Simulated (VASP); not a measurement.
A run of VASP 6.6.1 is set up as follows.

INCAR

```
SYSTEM = TiH
ALGO = Normal
EDIFF = 1E-6
ENCUT = 500
GGA = PE
ISIF = 2
ISMEAR = -1
IVDW = 12
LASPH = .True.
LCHARG = .False.
LDAU = .True.
LDAUJ = 0 0
LDAUL = 2 -1
LDAUPRINT = 1
LDAUTYPE = 2
LDAUU = 3 0
LMAXMIX = 4
LREAL = .False.
LWAVE = .False.
NELM = 100
PREC = Accurate
SIGMA = 0.1
```

The input KPOINTS:

```
k-points
0
Gamma
  11 11 5
  0 0 0
```

Contents of POSCAR:

```
TiH
1.0
    2.8408570000      0.0311290000      0.0081090000
   -1.3934700000      2.4793700000      0.0338930000
    0.0148320000      0.0801450000      5.3270760000
Ti H
2 2
Direct
    0.0000000000      0.0000000000      0.5000000000
    0.0000000000      0.0000000000      0.0000000000
    0.3333333333      0.6666666667      0.2500000000
    0.6666666667      0.3333333333      0.7500000000
```

The input KPOINTS_OPT:

```
path XGY,LGZ,NGM,RG
10
line-mode
reciprocal
 0.5000000000  0.0000000000  0.0000000000  X
 0.0000000000  0.0000000000  0.0000000000  G

 0.0000000000  0.0000000000  0.0000000000  G
 0.0000000000  0.0000000000  0.5000000000  Y

 0.5000000000  0.0000000000  0.5000000000  L
 0.0000000000  0.0000000000  0.0000000000  G

 0.0000000000  0.0000000000  0.0000000000  G
 0.0000000000 -0.5000000000 -0.5000000000  Z

 0.5000000000 -0.5000000000 -0.5000000000  N
 0.0000000000  0.0000000000  0.0000000000  G

 0.0000000000  0.0000000000  0.0000000000  G
 0.0000000000 -0.5000000000  0.0000000000  M

 0.5000000000 -0.5000000000  0.0000000000  R
 0.0000000000  0.0000000000  0.0000000000  G
```

Potentials or basis: VASP PAW PBE potentials, release 54 (Ti, H).

Run with:

```sh
$ cat potpaw_PBE.54/Ti/POTCAR potpaw_PBE.54/H/POTCAR > POTCAR
$ mpirun -np 1 vasp_std > vasp.out
```

(1) Estimate the pressure.

(2) Estimate the band gap along the path.

Results:

(1) 2.8 GPa.

(2) none (metal or under the smearing width).

Caveat: U without spin polarisation on a metal has little footing; pairwise dispersion overbinds metals, which lowers pressure and volume; the U is typed as a test and isn't derived for this compound.

Cost: the PBE+D3(BJ)+U band structure behind this (4 atoms in its input) needed 85 s on one MPI rank of Intel Xeon Platinum 8488C (Sapphire Rapids). The host was shared, so the time is rough.
